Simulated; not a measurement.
# Cs2NaYF6: further runs on the relaxed cell, part 2 of 2

Aim: for Cs2NaYF6, relax it again with other functionals.

DFT PBE, scalar-relativistic, plane waves, PAW. Earlier steps stand in the parts before. Steps at another level of theory say so in their titles or inputs.

## (3) Relaxing with PBE+D3(BJ)

The COD entry's cell or inner coordinates are ideal or old and differ from later refinements, so a difference from it is no clean test against experiment.

input.yaml

```yaml
crystal:
  lattice:
    - [0.0, 4.6000578039, 4.6000578039]
    - [4.6000578039, 0.0, 4.6000578039]
    - [4.6000578039, 4.6000578039, 0.0]
  atoms:
    - { symbol: Cs, position: [0.25, 0.25, 0.25] }
    - { symbol: Cs, position: [0.75, 0.75, 0.75] }
    - { symbol: Na, position: [0.5, 0.5, 0.5] }
    - { symbol: "Y", position: [0.0, 0.0, 0.0] }
    - { symbol: F, position: [0.7617742108, 0.2382257892, 0.2382257892] }
    - { symbol: F, position: [0.2382257892, 0.7617742108, 0.2382257892] }
    - { symbol: F, position: [0.2382257892, 0.7617742108, 0.7617742108] }
    - { symbol: F, position: [0.7617742108, 0.2382257892, 0.7617742108] }
    - { symbol: F, position: [0.2382257892, 0.2382257892, 0.7617742108] }
    - { symbol: F, position: [0.7617742108, 0.7617742108, 0.2382257892] }
basis:
  ecutwfc: 420
kpoints:
  mp_grid: { grid: [4, 4, 4] }
hamiltonian:
  xc: pbe
  dispersion: d3bj
scf:
  occupations: { method: gaussian, width: 0.02 }
output:
  forces: true
  stress: true
  eigenvalues: true
relax:
  adjacent_minimum: "off"
  f_tol: 0.005
  max_steps: 50
  cell: { stress_tol: 0.05 }
```

Command:

```bash
dft run input.yaml --threads 2 --pin off --max-ram 5120MiB --backend cpu --events-out ev --progress --plain --runs-dir out
```

Standard output:

```text
Warning: RAYON_NUM_THREADS=2 ignored (pool sized by the plan → 2); use --threads N
[... 6 set-up lines as earlier in the session ...]
Functional definition: PBE
  parameter kappa = 0.804
  parameter beta = 0.06672455060314922
  exchange = pbe_x(kappa = kappa, mu = beta*pi^2/3)
  correlation = pbe_c(beta = beta)
Crystal: 10 atoms, lattice volume = 194.679 Å³
Basis set: ecut = 420 eV, 3839 PW (Γ), exchange–correlation on 90×90×90 points (8 copies of the dense FFT grid, shifted against one another)
Bands: 50, of which v1, the nominal top of the filled ones, is band 40 counted from 1 (39 counted from 0)
[... 2 set-up lines as earlier in the session ...]
k-points: 8 of 64
[... 11 set-up lines as earlier in the session ...]
Functional: x = pbe(κ = 0.804, μ = 0.2195149727645171), c = pbe(β = 0.06672455060314922)
SCF iter   1: F=—  HF=-21544.816197 eV  |F-HF|=—  |Δ(HF+E_count)|=         —  Δρ=3.82e-4  dr2=8.78e-5  ethr=1.77e-3  ⟨swp⟩=8.4  Hψ=1862  notcnv=0  defer=2
preconditioner: auto → Resta (q_TF=auto, 2.352 Å⁻¹)  ε∞=2.9  [insulator: Δε(μ)=6.886 eV  Ē_g=16.924 eV  σ=0.020 eV  W_gap=1.00  n_scr=50 (ndim 8)  ℏωp=23.2 eV  f_vac=0.059  D(μ)=0.00/eV (n_scr^D=0)  ε∞_Penn≈2.9]
SCF iter   2: F=—  HF=-21544.817182 eV  |F-HF|=—  |Δ(HF+E_count)|=   9.85e-4  Δρ=2.46e-4  dr2=7.00e-5  ethr=1.10e-7  ⟨swp⟩=3.1  Hψ=979  notcnv=0  defer=11
SCF iter   3: F=—  HF=-21544.817364 eV  |F-HF|=—  |Δ(HF+E_count)|=   1.82e-4  Δρ=1.38e-4  dr2=1.90e-5  ethr=8.76e-8  ⟨swp⟩=2.0  Hψ=654  notcnv=0  defer=11
SCF iter   4: F=—  HF=-21544.817385 eV  |F-HF|=—  |Δ(HF+E_count)|=   2.16e-5  Δρ=5.80e-5  dr2=4.19e-6  ethr=2.38e-8  ⟨swp⟩=2.0  Hψ=509  notcnv=0  defer=11
iter 5 did not close the SCF: its close was put off for the readings that it lacked (scf_convergence_deferred on its scf_iter line)
SCF iter   5: F=-21544.817385 eV  HF=-21544.817385 eV  |F-HF|=1.42e-8  |Δ(HF+E_count)|=   7.45e-7  Δρ=5.10e-6  dr2=5.48e-8  ethr=5.23e-9  ⟨swp⟩=2.0  Hψ=623  notcnv=0  defer=11
SCF iter   6: F=-21544.817385 eV  HF=-21544.817385 eV  |F-HF|=7.73e-9  |Δ(HF+E_count)|=   2.58e-8  Δρ=2.49e-6  dr2=9.49e-9  ethr=6.85e-11  ⟨swp⟩=8.0  Hψ=1568  notcnv=0
SCF 1 converged in 6 iterations: F = -21544.817385 eV  dr2 = 9.49e-9
relax step   1: F+E_penalty+E_count = -21544.81738460 eV  Δ(F+E_penalty+E_count) = +0.000e0 eV  max|allowed force component| = 3.900e-4 eV/Å  Δτ_max = 0.0000 Å  P = -1.015 GPa  Ω = 194.679 Å³  (6 SCF iters, dr2 threshold 1.00e-7 eV, accepted)
Crystal: 10 atoms, lattice volume = 190.324 Å³
Basis set: ecut = 420 eV, 3719 PW (Γ), exchange–correlation on 90×90×90 points (8 copies of the dense FFT grid, shifted against one another)
[... 2 set-up lines as earlier in the session ...]
iter 1 solved again at ethr=9.10e-6 eV; its pass at ethr=3.10e-3 eV (dr2=7.28e-3 eV) is discarded
SCF iter   1: F=—  HF=-21544.845475 eV  |F-HF|=—  |Δ(HF+E_count)|=         —  Δρ=1.84e-3  dr2=7.15e-3  ethr=9.10e-6  ⟨swp⟩=2.5  Hψ=2038  notcnv=0
preconditioner: auto → Resta (q_TF=auto, 2.361 Å⁻¹)  ε∞=2.9  [insulator: Δε(μ)=6.984 eV  Ē_g=16.985 eV  σ=0.020 eV  W_gap=1.00  n_scr=50 (ndim 8)  ℏωp=23.5 eV  f_vac=0.049  D(μ)=0.00/eV (n_scr^D=0)  ε∞_Penn≈2.9]
SCF iter   2: F=—  HF=-21544.843310 eV  |F-HF|=—  |Δ(HF+E_count)|=   2.16e-3  Δρ=1.01e-3  dr2=1.03e-3  ethr=8.94e-6  ⟨swp⟩=2.0  Hψ=635  notcnv=0
SCF iter   3: F=—  HF=-21544.842989 eV  |F-HF|=—  |Δ(HF+E_count)|=   3.21e-4  Δρ=3.54e-4  dr2=2.44e-4  ethr=1.29e-6  ⟨swp⟩=2.0  Hψ=574  notcnv=0
SCF iter   4: F=—  HF=-21544.843302 eV  |F-HF|=—  |Δ(HF+E_count)|=   3.13e-4  Δρ=8.79e-5  dr2=1.68e-5  ethr=3.05e-7  ⟨swp⟩=2.8  Hψ=743  notcnv=0
SCF iter   5: F=-21544.843303 eV  HF=-21544.843304 eV  |F-HF|=1.13e-7  |Δ(HF+E_count)|=   1.13e-6  Δρ=2.41e-5  dr2=6.04e-7  ethr=1.25e-9  ⟨swp⟩=4.9  Hψ=1970  notcnv=0
SCF 2 converged in 5 iterations: F = -21544.843303 eV  dr2 = 6.04e-7
relax step   2: F+E_penalty+E_count = -21544.84330345 eV  Δ(F+E_penalty+E_count) = -2.592e-2 eV  max|allowed force component| = 6.331e-2 eV/Å  Δτ_max = 0.0071 Å  P = -0.075 GPa  Ω = 190.324 Å³  energy of the carried Pulay correction = +9.561e-3 eV  (5 SCF iters, dr2 threshold 1.00e-6 eV, accepted)
Crystal: 10 atoms, lattice volume = 189.016 Å³
Basis set: ecut = 420 eV, 3695 PW (Γ), exchange–correlation on 90×90×90 points (8 copies of the dense FFT grid, shifted against one another)
iter 1 solved again at ethr=1.42e-6 eV; its pass at ethr=3.10e-3 eV (dr2=1.14e-3 eV) is discarded
SCF iter   1: F=—  HF=-21544.847946 eV  |F-HF|=—  |Δ(HF+E_count)|=         —  Δρ=1.15e-3  dr2=1.34e-3  ethr=1.42e-6  ⟨swp⟩=2.0  Hψ=1802  notcnv=0
preconditioner: auto → Resta (q_TF=auto, 2.364 Å⁻¹)  ε∞=2.9  [insulator: Δε(μ)=7.047 eV  Ē_g=17.001 eV  σ=0.020 eV  W_gap=1.00  n_scr=50 (ndim 8)  ℏωp=23.5 eV  f_vac=0.049  D(μ)=0.00/eV (n_scr^D=0)  ε∞_Penn≈2.9]
SCF iter   2: F=—  HF=-21544.847562 eV  |F-HF|=—  |Δ(HF+E_count)|=   3.84e-4  Δρ=5.53e-4  dr2=2.13e-4  ethr=1.42e-6  ⟨swp⟩=2.0  Hψ=544  notcnv=0
SCF iter   3: F=—  HF=-21544.847929 eV  |F-HF|=—  |Δ(HF+E_count)|=   3.67e-4  Δρ=2.10e-4  dr2=3.99e-5  ethr=2.67e-7  ⟨swp⟩=2.0  Hψ=658  notcnv=0
SCF iter   4: F=—  HF=-21544.847921 eV  |F-HF|=—  |Δ(HF+E_count)|=   8.15e-6  Δρ=5.19e-5  dr2=2.86e-6  ethr=4.99e-8  ⟨swp⟩=2.0  Hψ=544  notcnv=0
SCF iter   5: F=-21544.847921 eV  HF=-21544.847921 eV  |F-HF|=4.51e-9  |Δ(HF+E_count)|=   1.35e-7  Δρ=8.11e-6  dr2=6.98e-8  ethr=3.13e-10  ⟨swp⟩=3.6  Hψ=1636  notcnv=0
SCF 3 converged in 5 iterations: F = -21544.847921 eV  dr2 = 6.98e-8
relax step   3: F+E_penalty+E_count = -21544.84792078 eV  Δ(F+E_penalty+E_count) = -4.617e-3 eV  max|allowed force component| = 6.884e-3 eV/Å  Δτ_max = 0.0083 Å  P = +0.001 GPa  Ω = 189.016 Å³  energy of the carried Pulay correction = +1.247e-2 eV  (5 SCF iters, dr2 threshold 2.51e-7 eV, accepted)
Crystal: 10 atoms, lattice volume = 189.109 Å³
iter 1 solved again at ethr=9.45e-9 eV; its pass at ethr=3.10e-3 eV (dr2=7.56e-6 eV) is discarded
SCF iter   1: F=—  HF=-21544.847311 eV  |F-HF|=—  |Δ(HF+E_count)|=         —  Δρ=9.96e-5  dr2=8.78e-6  ethr=9.45e-9  ⟨swp⟩=2.0  Hψ=1707  notcnv=0
preconditioner: auto → Resta (q_TF=auto, 2.364 Å⁻¹)  ε∞=2.9  [insulator: Δε(μ)=7.058 eV  Ē_g=17.006 eV  σ=0.020 eV  W_gap=1.00  n_scr=50 (ndim 8)  ℏωp=23.5 eV  f_vac=0.049  D(μ)=0.00/eV (n_scr^D=0)  ε∞_Penn≈2.9]
SCF iter   2: F=—  HF=-21544.847600 eV  |F-HF|=—  |Δ(HF+E_count)|=   2.89e-4  Δρ=4.68e-5  dr2=1.36e-6  ethr=9.45e-9  ⟨swp⟩=2.0  Hψ=720  notcnv=0
SCF iter   3: F=—  HF=-21544.847728 eV  |F-HF|=—  |Δ(HF+E_count)|=   1.28e-4  Δρ=1.71e-5  dr2=2.33e-7  ethr=1.70e-9  ⟨swp⟩=2.1  Hψ=677  notcnv=0
SCF iter   4: F=—  HF=-21544.847728 eV  |F-HF|=—  |Δ(HF+E_count)|=   4.63e-8  Δρ=4.55e-6  dr2=1.40e-8  ethr=2.91e-10  ⟨swp⟩=2.0  Hψ=544  notcnv=0
SCF iter   5: F=-21544.847728 eV  HF=-21544.847728 eV  |F-HF|=5.20e-10  |Δ(HF+E_count)|=   2.48e-9  Δρ=9.11e-7  dr2=9.59e-10  ethr=3.70e-12  ⟨swp⟩=4.0  Hψ=1288  notcnv=0
SCF 4 converged in 5 iterations: F = -21544.847728 eV  dr2 = 9.59e-10
relax step   4: F+E_penalty+E_count = -21544.84772798 eV  Δ(F+E_penalty+E_count) = +1.928e-4 eV  max|allowed force component| = 7.926e-6 eV/Å  Δτ_max = 0.0007 Å  P = -0.000 GPa  Ω = 189.109 Å³  energy of the carried Pulay correction = +1.227e-2 eV  (5 SCF iters, dr2 threshold 2.96e-9 eV, accepted)
Initial wavefunctions: pseudopotential atomic-orbital guess (no wavefunctions were taken with the density)
iter 1 solved again at ethr=4.09e-8 eV; its pass at ethr=3.10e-3 eV (dr2=3.27e-5 eV) is discarded
SCF iter   1: F=—  HF=-21544.836401 eV  |F-HF|=—  |Δ(HF+E_count)|=         —  Δρ=2.33e-4  dr2=1.49e-5  ethr=4.09e-8  ⟨swp⟩=3.6  Hψ=3130  notcnv=0
preconditioner: auto → Resta (q_TF=auto, 2.364 Å⁻¹)  ε∞=2.9  [insulator: Δε(μ)=7.057 eV  Ē_g=17.006 eV  σ=0.020 eV  W_gap=1.00  n_scr=50 (ndim 8)  ℏωp=23.5 eV  f_vac=0.049  D(μ)=0.00/eV (n_scr^D=0)  ε∞_Penn≈2.9]
SCF iter   2: F=—  HF=-21544.836695 eV  |F-HF|=—  |Δ(HF+E_count)|=   2.94e-4  Δρ=1.00e-4  dr2=4.60e-6  ethr=1.86e-8  ⟨swp⟩=2.0  Hψ=720  notcnv=0
SCF iter   3: F=—  HF=-21544.836825 eV  |F-HF|=—  |Δ(HF+E_count)|=   1.30e-4  Δρ=4.79e-5  dr2=5.21e-7  ethr=5.75e-9  ⟨swp⟩=2.0  Hψ=514  notcnv=0
SCF iter   4: F=—  HF=-21544.836826 eV  |F-HF|=—  |Δ(HF+E_count)|=   8.90e-7  Δρ=1.37e-6  dr2=2.44e-9  ethr=6.52e-10  ⟨swp⟩=2.0  Hψ=704  notcnv=0
SCF iter   5: F=-21544.836826 eV  HF=-21544.836826 eV  |F-HF|=3.64e-11  |Δ(HF+E_count)|=   1.92e-9  Δρ=3.34e-7  dr2=9.24e-11  ethr=1.00e-12  ⟨swp⟩=3.9  Hψ=1743  notcnv=0
SCF 5 converged in 5 iterations: F = -21544.836826 eV  dr2 = 9.24e-11
relax step   5: F+E_penalty+E_count = -21544.83682587 eV  Δ(F+E_penalty+E_count) = +1.090e-2 eV  max|allowed force component| = 1.987e-4 eV/Å  Δτ_max = 0.0000 Å  P = -0.126 GPa  Ω = 189.109 Å³  stress off target by 1.26e-1 GPa  SCF on the basis re-selected at this cell (its energy is not comparable with the rows above)  (5 SCF iters)
basis re-selected at this cell: Δ(F+E_penalty+E_count) = +1.090e-2 eV, ΔP = -0.125 GPa vs the last step (what re-selecting the basis moved, of the pressure what is left beyond the Pulay correction that the steps carried, after the strain that the cell walked since its last selection, with what the two solves' SCF thresholds leave and, on support functions, any second-order correction that the steps lacked; it is no measure of the basis error at this ecutwfc). This SCF's stress stands 1.26e-1 GPa from its target on what of the cell is left free (relax.cell.stress_tol is 5.00e-2 GPa) and its largest allowed force component is 1.99e-4 eV/Å (relax.f_tol is 5.00e-3 eV/Å): not within both, so this SCF does not close the relaxation
Crystal: 10 atoms, lattice volume = 188.461 Å³
iter 1 solved again at ethr=1.94e-7 eV; its pass at ethr=3.10e-3 eV (dr2=1.55e-4 eV) is discarded
SCF iter   1: F=—  HF=-21544.838183 eV  |F-HF|=—  |Δ(HF+E_count)|=         —  Δρ=3.20e-4  dr2=1.78e-4  ethr=1.94e-7  ⟨swp⟩=2.0  Hψ=1736  notcnv=0
preconditioner: auto → Resta (q_TF=auto, 2.365 Å⁻¹)  ε∞=2.9  [insulator: Δε(μ)=7.072 eV  Ē_g=17.014 eV  σ=0.020 eV  W_gap=1.00  n_scr=50 (ndim 8)  ℏωp=23.6 eV  f_vac=0.048  D(μ)=0.00/eV (n_scr^D=0)  ε∞_Penn≈2.9]
SCF iter   2: F=—  HF=-21544.838121 eV  |F-HF|=—  |Δ(HF+E_count)|=   6.14e-5  Δρ=1.69e-4  dr2=2.60e-5  ethr=1.94e-7  ⟨swp⟩=2.0  Hψ=620  notcnv=0
SCF iter   3: F=—  HF=-21544.838548 eV  |F-HF|=—  |Δ(HF+E_count)|=   4.26e-4  Δρ=6.01e-5  dr2=5.52e-6  ethr=3.25e-8  ⟨swp⟩=2.0  Hψ=671  notcnv=0
SCF iter   4: F=—  HF=-21544.838546 eV  |F-HF|=—  |Δ(HF+E_count)|=   1.36e-6  Δρ=1.45e-5  dr2=3.96e-7  ethr=6.90e-9  ⟨swp⟩=2.1  Hψ=558  notcnv=0
SCF iter   5: F=-21544.838547 eV  HF=-21544.838547 eV  |F-HF|=1.88e-9  |Δ(HF+E_count)|=   2.60e-8  Δρ=2.84e-6  dr2=1.01e-8  ethr=4.93e-11  ⟨swp⟩=3.1  Hψ=1675  notcnv=0
SCF 6 converged in 5 iterations: F = -21544.838547 eV  dr2 = 1.01e-8
relax step   6: F+E_penalty+E_count = -21544.83854650 eV  Δ(F+E_penalty+E_count) = -1.721e-3 eV  max|allowed force component| = 3.825e-4 eV/Å  Δτ_max = 0.0017 Å  P = +0.001 GPa  Ω = 188.461 Å³  energy of the carried Pulay correction = +1.466e-3 eV  (5 SCF iters, dr2 threshold 3.94e-8 eV, accepted)
iter 1 solved again at ethr=4.22e-8 eV; its pass at ethr=3.10e-3 eV (dr2=3.38e-5 eV) is discarded
SCF iter   1: F=—  HF=-21544.836642 eV  |F-HF|=—  |Δ(HF+E_count)|=         —  Δρ=3.01e-5  dr2=2.63e-7  ethr=4.22e-8  ⟨swp⟩=3.6  Hψ=3075  notcnv=0
preconditioner: auto → Resta (q_TF=auto, 2.365 Å⁻¹)  ε∞=2.9  [insulator: Δε(μ)=7.078 eV  Ē_g=17.016 eV  σ=0.020 eV  W_gap=1.00  n_scr=50 (ndim 8)  ℏωp=23.6 eV  f_vac=0.048  D(μ)=0.00/eV (n_scr^D=0)  ε∞_Penn≈2.9]
SCF iter   2: F=—  HF=-21544.837075 eV  |F-HF|=—  |Δ(HF+E_count)|=   4.33e-4  Δρ=1.31e-5  dr2=8.97e-8  ethr=3.29e-10  ⟨swp⟩=2.0  Hψ=720  notcnv=0
SCF iter   3: F=—  HF=-21544.837075 eV  |F-HF|=—  |Δ(HF+E_count)|=   4.59e-8  Δρ=6.38e-6  dr2=1.12e-8  ethr=1.12e-10  ⟨swp⟩=2.1  Hψ=527  notcnv=0
SCF iter   4: F=—  HF=-21544.837075 eV  |F-HF|=—  |Δ(HF+E_count)|=   1.69e-8  Δρ=5.93e-7  dr2=3.95e-10  ethr=1.41e-11  ⟨swp⟩=2.0  Hψ=680  notcnv=0
SCF iter   5: F=—  HF=-21544.837075 eV  |F-HF|=—  |Δ(HF+E_count)|=  5.82e-11  Δρ=2.20e-7  dr2=1.08e-10  ethr=1.00e-12  ⟨swp⟩=4.9  Hψ=1469  notcnv=0
SCF iter   6: F=-21544.837075 eV  HF=-21544.837075 eV  |F-HF|=0.00e0  |Δ(HF+E_count)|=  3.27e-11  Δρ=5.17e-8  dr2=8.59e-12  ethr=1.00e-12  ⟨swp⟩=4.0  Hψ=1170  notcnv=0
SCF 7 converged in 6 iterations: F = -21544.837075 eV  dr2 = 8.59e-12
relax step   7: F+E_penalty+E_count = -21544.83707464 eV  Δ(F+E_penalty+E_count) = +1.472e-3 eV  max|allowed force component| = 4.137e-4 eV/Å  Δτ_max = 0.0000 Å  P = -0.008 GPa  Ω = 188.461 Å³  stress off target by 8.49e-3 GPa  SCF on the basis re-selected at this cell (its energy is not comparable with the rows above)  (6 SCF iters)
basis re-selected at this cell: Δ(F+E_penalty+E_count) = +1.472e-3 eV, ΔP = -0.009 GPa vs the last step (what re-selecting the basis moved, of the pressure what is left beyond the Pulay correction that the steps carried, after the strain that the cell walked since its last selection, with what the two solves' SCF thresholds leave and, on support functions, any second-order correction that the steps lacked; it is no measure of the basis error at this ecutwfc). This SCF's stress stands 8.49e-3 GPa from its target on what of the cell is left free (relax.cell.stress_tol is 5.00e-2 GPa) and its largest allowed force component is 4.14e-4 eV/Å (relax.f_tol is 5.00e-3 eV/Å): within both
SCF converged after 6 iterations
Free energy (F): -21544.837075 eV
Harris-Foulkes:  -21544.837075 eV  (|F-HF|=0.00e0)
Internal energy: -21544.837075 eV  (E = F + TS)
E sigma→0 (E₀):  -21544.837075 eV
Fermi energy:    5.691138 eV
--- Per-component energies (eV) ---
  E_band       = -589.799494
  E_kinetic    = 1955.651575
  E_local      = -6351.041544  (includes V_loc(G=0)·N_el)
  E_nonlocal   = 664.705493
  E_hartree    = 2397.518132
  E_xc         = -1046.417605
  E_vxc        = -1124.171061  (∫ρ·V_xc dr)
  E_paw        = -14424.413406  (= ΣΔE_a)
  E_vpaw       = -529.992667  (= ΣTr[D̂ρ^β])
  E_aug_tail   = 0.012602  (compensation charges beyond the density's cutoff)
  E_ewald      = -4739.497817
  E_disp       = -1.354505  (pairwise vdW)
  E_smearing   = -0.000000  (= −TS)
  E_closure    = 0.000000  (closes the sum)
  Σ components = -21544.837075   (vs F -21544.837075, Δ=0.00e0)
--- Forces (eV/Å), atoms counted from 1 ---
  atom   1  Cs    -0.00000000     0.00000000     0.00000000
  atom   2  Cs     0.00000000    -0.00000000    -0.00000000
  atom   3  Na     0.00000000    -0.00000000     0.00000000
  atom   4  Y      0.00000000    -0.00000000    -0.00000000
  atom   5  F      0.00041365     0.00000000     0.00000000
  atom   6  F     -0.00000000     0.00041365    -0.00000000
  atom   7  F     -0.00041365     0.00000000    -0.00000000
  atom   8  F     -0.00000000    -0.00041365     0.00000000
  atom   9  F     -0.00000000     0.00000000     0.00041365
  atom  10  F      0.00000000     0.00000000    -0.00041365
  max |Σ_I F_I| component: 7.23e-19 eV/Å
--- Stress (GPa, compression-positive) ---
       -0.008488      -0.000000       0.000000
        0.000000      -0.008488      -0.000000
       -0.000000      -0.000000      -0.008488
  P = ⅓ Tr σ = -0.0085 GPa (-0.085 kbar)
--- Band table (eV; the first three rows and the last of 8) ---
  k-point 0: bands = ["-44.7153", "-35.8708", "-17.8603", "-17.8603", "-17.8603", "-17.0804", "-16.9295", "-16.9295", "-16.6218", "-16.6218", "-16.6218", "-15.0750", "-15.0474", "-14.8731", "-14.8731", "-14.8731", "-2.4764", "-2.4764", "-2.4764", "-2.0286", "-2.0286", "-2.0286", "0.4646", "0.8268", "0.8268", "1.5562", "1.5562", "1.5562", "1.5826", "1.5826", "1.5826", "1.7655", "1.7655", "1.7655", "2.0791", "2.0791", "2.0791", "2.1522", "2.1522", "2.1522", "9.2300", "10.4021", "10.4021", "10.4021", "10.4975", "10.4975", "11.1760", "11.1760", "11.1760", "13.9149"]
  k-point 1: bands = ["-44.7153", "-35.8708", "-17.8649", "-17.8404", "-17.8404", "-17.1077", "-17.0262", "-17.0262", "-16.5529", "-16.5393", "-16.5393", "-15.0878", "-15.0723", "-14.8869", "-14.8784", "-14.8784", "-2.3781", "-2.3781", "-2.2678", "-2.0528", "-2.0528", "-1.9497", "0.5947", "0.7683", "0.7683", "1.2758", "1.4149", "1.4618", "1.4618", "1.6566", "1.6566", "1.7316", "1.7316", "1.7930", "1.8117", "2.0215", "2.0215", "2.1027", "2.1058", "2.1058", "9.8864", "10.4240", "10.4240", "10.4514", "10.9520", "10.9520", "11.5108", "11.5971", "11.5971", "13.3284"]
  k-point 2: bands = ["-44.7153", "-35.8708", "-17.8696", "-17.8185", "-17.8185", "-17.1288", "-17.1020", "-17.1020", "-16.4880", "-16.4798", "-16.4798", "-15.1139", "-15.0867", "-14.8999", "-14.8838", "-14.8838", "-2.2011", "-2.2011", "-2.1536", "-2.1536", "-1.9526", "-1.9346", "0.7128", "0.7139", "0.7139", "1.1058", "1.1661", "1.3650", "1.3650", "1.4691", "1.6541", "1.6541", "1.7743", "1.7743", "1.8854", "1.9917", "1.9917", "2.0256", "2.0328", "2.0328", "10.4551", "10.4551", "10.6026", "11.0941", "11.1342", "11.8708", "11.8708", "11.9983", "11.9983", "12.7827"]
  k-point 7: bands = ["-44.7153", "-35.8708", "-17.8714", "-17.8714", "-17.8336", "-17.1077", "-16.9740", "-16.9382", "-16.6209", "-16.6209", "-16.4815", "-15.1116", "-15.1116", "-14.8961", "-14.8610", "-14.8610", "-2.1955", "-2.1678", "-2.0936", "-2.0936", "-1.8636", "-1.8262", "0.4574", "0.7166", "0.9243", "0.9742", "0.9742", "1.3085", "1.4743", "1.4743", "1.5755", "1.7571", "1.7571", "1.8083", "1.8083", "1.8163", "1.8571", "1.8798", "2.0717", "2.0717", "10.5876", "10.5876", "10.6063", "11.2620", "11.5301", "11.5301", "11.6477", "12.2136", "12.2136", "13.2299"]
--- Relaxed structure (5 steps of the walk, 5 accepted, 2 SCFs on fresh bases) ---
  F+E_penalty+E_count = -21544.83707464 eV   max|allowed force component| = 4.137e-4 eV/Å   (the final SCF, on the basis selected at the relaxed cell)
  cell:  # Å, volume = 188.4605 Å³
    - [2.165533113980625e-34, 4.550545678939716, 4.550545678939716]
    - [4.550545678939716, -2.0381488131582358e-34, 4.550545678939716]
    - [4.550545678939716, 4.550545678939716, -6.751367943586655e-34]
  atoms:
    - { symbol: Cs, position: [0.25, 0.25, 0.25] }
    - { symbol: Cs, position: [0.7500000000000001, 0.7500000000000001, 0.7500000000000001] }
    - { symbol: Na, position: [0.5, 0.5, 0.5] }
    - { symbol: Y, position: [6.835101718813742e-20, -1.6262828227522433e-19, 7.542181206966965e-20] }
    - { symbol: F, position: [0.7599946206958855, 0.24000537930411447, 0.24000537930411447] }
    - { symbol: F, position: [0.24000537930411447, 0.7599946206958855, 0.24000537930411447] }
    - { symbol: F, position: [0.24000537930411447, 0.7599946206958855, 0.7599946206958856] }
    - { symbol: F, position: [0.7599946206958855, 0.24000537930411447, 0.7599946206958856] }
    - { symbol: F, position: [0.24000537930411447, 0.24000537930411447, 0.7599946206958855] }
    - { symbol: F, position: [0.7599946206958855, 0.7599946206958855, 0.24000537930411447] }
```

It took 84 s on 2 threads of AMD EPYC (Zen 3), shared host; peak memory 0.56 GiB.

Step by step:

| step | energy from step 1 (eV/cell) | largest force component (eV/Å) | pressure (GPa) | volume (Å³) |
| --- | --- | --- | --- | --- |
| 1 | 0.0000 | 0.0004 | -1.01 | 194.68 |
| 2 | -0.0259 | 0.0633 | -0.07 | 190.32 |
| 3 | -0.0305 | 0.0069 | 0.00 | 189.02 |
| 4 | -0.0303 | 0.0000 | 0.00 | 189.11 |
| 5 | -0.0194 | 0.0002 | -0.13 | 189.11 |
| 6 | -0.0212 | 0.0004 | 0.00 | 188.46 |
| 7 | -0.0197 | 0.0004 | -0.01 | 188.46 |

Step 1 is the start. Steps 5, 7 each repeat the geometry before them on a plane-wave basis chosen anew, so the energy can jump there without any move.

Lengths and angles in the start's conventional setting:

|  | before | after | change |
| --- | --- | --- | --- |
| a (Å) | 9.200 | 9.101 | -1.1 % |
| b (Å) | 9.200 | 9.101 | -1.1 % |
| c (Å) | 9.200 | 9.101 | -1.1 % |
| volume (Å³/atom) | 19.47 | 18.85 | -3.2 % |
| shortest distance (Å) | 2.192 | 2.184 | -0.3 % |
| space group (0.01 Å) | Fm-3m | Fm-3m | same |

Forces and stress were held to the start's 48 operations: a distortion of lower symmetry was not tested.

## (4) One structure, several functionals

Lengths are those of the vectors of the cell that was run.

```
functional  a (Å)  b (Å)  c (Å)  volume (Å³/atom)  against the listed cell  gap on the mesh (eV)
       PBE  6.505  6.505  6.505             19.47                   +4.2 %                  6.89
    PBEsol  6.368  6.368  6.368             18.26                   -2.3 %                  7.09
PBE+D3(BJ)  6.435  6.435  6.435             18.85                   +0.9 %                  7.08
```

## (5) Reading

This closing draws on all 2 parts.

The volumes rise in the order PBEsol, PBE+D3(BJ), PBE, over 6.6 %. PBE+D3(BJ) comes nearest to the reported cell (+0.9 %).
